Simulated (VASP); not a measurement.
# SrPd3O4: band structure with LDA

**Measured values to compare with.**

“Electron-phonon coupling in APd3O4: A = Ca, Sr, and Sr0.85Li0.15”, 2020, arxiv:2010.08813 quotes, for a ceramic of SrPd3O4: band gap 0.22 eV (from transport).

SrPd3O4:

```
Sr Pd O
1.0
     5.80626    0.00000    0.00000
     0.00000    5.80626    0.00000
     0.00000    0.00000    5.80626
Sr Pd O
2 6 8
Direct
  0.00000 0.00000 0.00000
  0.50000 0.50000 0.50000
  0.25000 0.00000 0.50000
  0.50000 0.75000 0.00000
  0.75000 0.00000 0.50000
  0.50000 0.25000 0.00000
  0.00000 0.50000 0.75000
  0.00000 0.50000 0.25000
  0.25000 0.25000 0.25000
  0.25000 0.75000 0.75000
  0.75000 0.75000 0.25000
  0.75000 0.25000 0.75000
  0.75000 0.75000 0.75000
  0.75000 0.25000 0.25000
  0.25000 0.25000 0.75000
  0.25000 0.75000 0.25000
```

```yaml
Program: VASP 6.6.1
Task: band structure
Functional: LDA
Potentials_or_basis: VASP PAW LDA potentials, release 64 (Sr_sv, Pd, O)
Cutoff: 520 eV
k_mesh: 6 × 6 × 6
Occupations: methfessel-paxton, width 0.1 eV
Spin: no spin polarisation
Further_INCAR_settings: ALGO = Normal; EDIFF = 1e-06; NBANDS = 78
```

| Item | Value |
| --- | --- |
| Pressure | -5.4 GPa |
| Band gap along the path | none (metal or under the smearing width) |

Levels at the corners of the path, in eV from the Fermi level:
| point | band 61 | band 62 | band 63 | band 64 | band 65 | band 66 | band 67 | band 68 |
| --- | --- | --- | --- | --- | --- | --- | --- | --- |
| Γ | -0.80 | -0.57 | 0.12 | 0.12 | 0.12 | 1.71 | 1.71 | 1.71 |
| X | -0.77 | -0.77 | -0.09 | -0.09 | 0.42 | 0.42 | 1.57 | 1.57 |
| X | -0.77 | -0.77 | -0.09 | -0.09 | 0.42 | 0.42 | 1.57 | 1.57 |
| M | -0.89 | -0.81 | -0.58 | -0.57 | 0.20 | 0.78 | 1.24 | 1.52 |
| M | -0.89 | -0.81 | -0.58 | -0.57 | 0.20 | 0.78 | 1.24 | 1.52 |
| Γ | -0.80 | -0.57 | 0.12 | 0.12 | 0.12 | 1.71 | 1.71 | 1.71 |
| Γ | -0.80 | -0.57 | 0.12 | 0.12 | 0.12 | 1.71 | 1.71 | 1.71 |
| R | -1.34 | -1.34 | -1.21 | -1.21 | 0.92 | 0.92 | 0.92 | 0.92 |
| R | -1.34 | -1.34 | -1.21 | -1.21 | 0.92 | 0.92 | 0.92 | 0.92 |
| X | -0.77 | -0.77 | -0.09 | -0.09 | 0.42 | 0.42 | 1.57 | 1.57 |
| M | -0.89 | -0.81 | -0.58 | -0.57 | 0.20 | 0.78 | 1.24 | 1.52 |
| R | -1.34 | -1.34 | -1.21 | -1.21 | 0.92 | 0.92 | 0.92 | 0.92 |

Run time: 4.5 min on 4 MPI ranks on Intel(R) Xeon(R) 6975P-C (Granite Rapids), with other jobs on the host, peak memory 0.54 GiB a rank.

A measured gap of SrPd3O4 is 0.22 eV (from transport; ceramic; quoted in “Electron-phonon coupling in APd3O4: A = Ca, Sr, and Sr0.85Li0.15”, 2020, arxiv:2010.08813); the calculated 0.00 eV misses it by -0.22 eV. Spin-orbit coupling on Pd, Sr is left out. The value is that of LDA, without temperature or zero-point motion. Semilocal functionals fall short of measured gaps as a rule.
